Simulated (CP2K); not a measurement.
CrSBr:

```
Br Cr S
1.0
     3.54046    0.00000    0.00000
     0.00000    4.75547    0.00000
     0.00000    0.00000    8.39404
Br Cr S
2 2 2
Direct
  0.50000 0.50000 0.33404
  0.00000 0.00000 0.66596
  0.00000 0.50000 0.12126
  0.50000 0.00000 0.87874
  0.00000 0.00000 0.07050
  0.50000 0.50000 0.92950
```

The cell is a database's computed one.

```yaml
Program: CP2K 2026.2
Task: single point
Functional: PBE
Potentials_or_basis: POTENTIAL_UZH Br GTH-PBE-q7, S GTH-PBE-q6; GTH_POTENTIALS Cr GTH-PBE-q14; TZVP-MOLOPT-PBE-GTH, TZVP-MOLOPT-SR-GTH basis
Density_cutoff: 6803 eV
k_mesh: 8 × 6 × 3
Occupations: fermi-dirac, width 0.05 eV
Spin: collinear spin, ferromagnetic start
Starting_moments: "[0.0, 0.0, 3.0, 3.0, 0.0, 0.0] μB"
```

On this cell: pressure 0.6 GPa; largest force 0.078 eV/Å; net moment 6.00 μB per cell; site moments Br -0.03; Cr +3.32; S -0.30 μB.

The same run follows on a disturbed copy (atoms moved at random, drawn with an rms of 0.05 Å):

```
Br Cr S
1.0
     3.54046    0.00000    0.00000
     0.00000    4.75547    0.00000
     0.00000    0.00000    8.39404
Br Cr S
2 2 2
Cartesian
  1.7993 2.4058 2.8428
  0.0138 -0.0359 5.5638
  -0.0237 2.3427 1.0873
  1.7040 -0.0633 7.3498
  -0.0352 -0.0501 0.5997
  1.7857 2.3776 7.8207
```

Problem. What does the disturbed cell give?

Solution. The energy moves by +11.1 meV/atom; pressure 0.1 GPa; largest force 0.761 eV/Å; net moment 6.00 μB per cell; site moments Br -0.03; Cr +3.34, +3.33; S -0.31, -0.30 μB.

Forces on the atoms (eV/Å):
```
Br  -0.246 -0.083  0.237
Br  -0.289 -0.010 -0.062
Cr   0.352  0.047 -0.673
Cr   0.489  0.335  0.430
S   -0.045  0.248 -0.147
S   -0.269 -0.540  0.217
```

Stress tensor (GPa, compression positive):
```
 0.41  0.00  0.20
 0.00 -0.04  0.02
 0.20  0.02 -0.01
```

Caveats: the basis of atomic orbitals isn't converged, which shifts pressures, moduli and gaps; only a ferromagnetic start was run, and an antiferromagnetic order may lie lower in energy.

Run times: of two timed runs behind this (PBE single point; inputs of 6 atoms), the shorter took 79 s of wall time and the longer 1.9 min, on 3 MPI ranks of Arm Neoverse N1. Launch command: `OMP_NUM_THREADS=1 mpirun -n 3 cp2k.psmp -i crsbr_scf.inp -o crsbr_scf.out`. The hosts were shared, so the times are rough.
